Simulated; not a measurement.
**Fe: equation of state with LDA**

Fe:

```
Fe
1.0
    -1.44300    1.44300    1.44300
     1.44300   -1.44300    1.44300
     1.44300    1.44300   -1.44300
Fe
1
Direct
  0.00000 0.00000 0.00000
```

```yaml
Program: an electronic-structure code
Task: equation of state
Functional: LDA
Potentials_or_basis: built-in PAW
Cutoff: 420 eV
Density_cutoff: 1680 eV
k_mesh: 13 × 13 × 13
Occupations: fermi-dirac, width 0.05 eV
Spin: collinear spin, ferromagnetic start
Starting_moments: "[3.0] μB"
```

```
Equilibrium volume : 10.53 Å³/atom (rough: see the caveat)
Bulk modulus       : 322 GPa (rough)
```

Energy against volume, from the lowest point:
```
volume (Å³/atom)  energy (meV/atom)
          11.298               0.00
          11.538              28.96
          11.778              62.49
          12.019              99.77
          12.259             139.92
          12.499             182.09
          12.740             225.87
```

All runs of the series together: 6.5 s on 2 threads of Intel(R) Xeon(R) 6975P-C (Granite Rapids) (shared host).

Caveat: the fit is doubtful: noisy points or a state that changes with volume; the minimum lies near or beyond the end of the volumes run.
